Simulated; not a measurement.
# Molecular dynamics of Na₃SbSe₄

Input:

```yaml
accuracy: low
crystal:
  lattice:
    - [7.49091, 0.0, 0.0]
    - [0.0, 7.49091, 0.0]
    - [0.0, 0.0, 7.49091]
  atoms:
    - { symbol: Na, position: [0.0, 0.5, 0.0] }
    - { symbol: Na, position: [0.5, 0.0, 0.0] }
    - { symbol: Na, position: [0.0, 0.0, 0.5] }
    - { symbol: Sb, position: [0.0, 0.0, 0.0] }
    - { symbol: Se, position: [0.1920879, 0.1920879, 0.8079121] }
    - { symbol: Se, position: [0.1920879, 0.8079121, 0.1920879] }
    - { symbol: Se, position: [0.8079121, 0.1920879, 0.1920879] }
    - { symbol: Se, position: [0.3079121, 0.3079121, 0.3079121] }
    - { symbol: Na, position: [0.5, 0.0, 0.5] }
    - { symbol: Na, position: [0.0, 0.5, 0.5] }
    - { symbol: Na, position: [0.5, 0.5, 0.0] }
    - { symbol: Sb, position: [0.5, 0.5, 0.5] }
    - { symbol: Se, position: [0.6920879, 0.6920879, 0.3079121] }
    - { symbol: Se, position: [0.6920879, 0.3079121, 0.6920879] }
    - { symbol: Se, position: [0.3079121, 0.6920879, 0.6920879] }
    - { symbol: Se, position: [0.8079121, 0.8079121, 0.8079121] }
basis:
  ecutwfc: 420.0
kpoints:
  mp_grid: { grid: [1, 1, 1] }
hamiltonian:
  xc: pbesol
scf:
  occupations: { method: fermi_dirac, width: 0.05 }
  lower_state_search: "off"
md:
  timestep: 2
  n_steps: 350
  ensemble: nvt_langevin
  temperature: 700.0
  initial_velocities: maxwell_boltzmann
  seed: 24995
  friction: 0.02
```

Command:

```bash
$ dft run input.yaml --threads 1 --pin off --max-ram 3072MiB --backend cpu --events-out ev --progress --plain --runs-dir out
```

It starts from an unrelaxed structure (largest force component 0.38 eV/Å).

Output, in part (step lines):

```
md step     0: t =     0.00 fs  T =   656.2 K  F+E_penalty+E_count = -65074.37401872 eV  E_kin = 1.357230 eV  (9 SCF iters)
md step     1: t =     2.00 fs  T =   652.2 K  F+E_penalty+E_count = -65074.36864675 eV  E_kin = 1.348894 eV  (7 SCF iters)
md step     2: t =     4.00 fs  T =   628.2 K  F+E_penalty+E_count = -65074.35821284 eV  E_kin = 1.299306 eV  (7 SCF iters)
md step     3: t =     6.00 fs  T =   618.8 K  F+E_penalty+E_count = -65074.34254167 eV  E_kin = 1.279777 eV  (7 SCF iters)
md step     4: t =     8.00 fs  T =   572.5 K  F+E_penalty+E_count = -65074.32277267 eV  E_kin = 1.184085 eV  (7 SCF iters)
md step     5: t =    10.00 fs  T =   542.0 K  F+E_penalty+E_count = -65074.29758649 eV  E_kin = 1.120922 eV  (6 SCF iters)
md step     6: t =    12.00 fs  T =   514.7 K  F+E_penalty+E_count = -65074.26777814 eV  E_kin = 1.064411 eV  (6 SCF iters)
md step     7: t =    14.00 fs  T =   601.4 K  F+E_penalty+E_count = -65074.23657184 eV  E_kin = 1.243882 eV  (6 SCF iters)
[... lines left out ...]
md step   349: t =   698.00 fs  T =   703.8 K  F+E_penalty+E_count = -65073.64519052 eV  E_kin = 1.455525 eV  (6 SCF iters)
md step   350: t =   700.00 fs  T =   700.7 K  F+E_penalty+E_count = -65073.65911403 eV  E_kin = 1.449130 eV  (7 SCF iters)
```

The steps, from the saved trajectory:

```csv
time (fs),T (K),potential energy less start (eV)
0.0,656,0.000
22.0,594,0.263
44.0,605,0.498
66.0,681,0.525
88.0,589,1.042
110.0,690,1.175
132.0,651,0.969
154.0,633,0.930
176.0,383,1.042
198.0,752,0.748
220.0,748,0.781
242.0,635,0.833
264.0,782,0.672
286.0,764,0.840
308.0,739,0.811
330.0,644,0.757
352.0,488,0.739
374.0,380,0.839
396.0,509,1.298
418.0,798,1.248
440.0,917,1.214
462.0,831,1.017
484.0,828,0.880
506.0,761,1.019
528.0,966,0.699
550.0,842,0.977
572.0,593,0.893
594.0,718,0.992
616.0,689,1.020
638.0,613,0.974
660.0,752,1.035
682.0,489,0.953
```

The run went to its last step. A run of 0.7 ps of so small a system gives no equilibrium averages. Limits of this set-up: coarse k mesh, low accuracy level.

Mean squared displacements from the first frame to the last, about the centre of mass: Na 0.49 Å², Sb 0.02 Å², Se 0.19 Å².

Last frame:

```xyz
16
Lattice="7.4909 0.0000 0.0000 0.0000 7.4909 0.0000 0.0000 0.0000 7.4909" Properties=species:S:1:pos:R:3
Na -1.220 3.994 -0.275
Na 3.284 0.070 -0.245
Na 0.141 0.232 3.390
Sb -0.176 0.257 -0.162
Se 1.245 1.807 6.016
Se 1.064 6.185 1.252
Se 5.484 1.321 1.010
Se 2.486 2.338 2.331
Na 3.929 0.485 4.167
Na -0.143 3.996 3.893
Na 2.579 4.125 0.008
Sb 3.565 4.212 3.533
Se 4.851 5.611 2.000
Se 4.973 2.986 5.263
Se 1.901 5.308 4.838
Se 6.402 6.395 5.434
```

The run took 9.3 min on 1 CPU thread of a shared host.
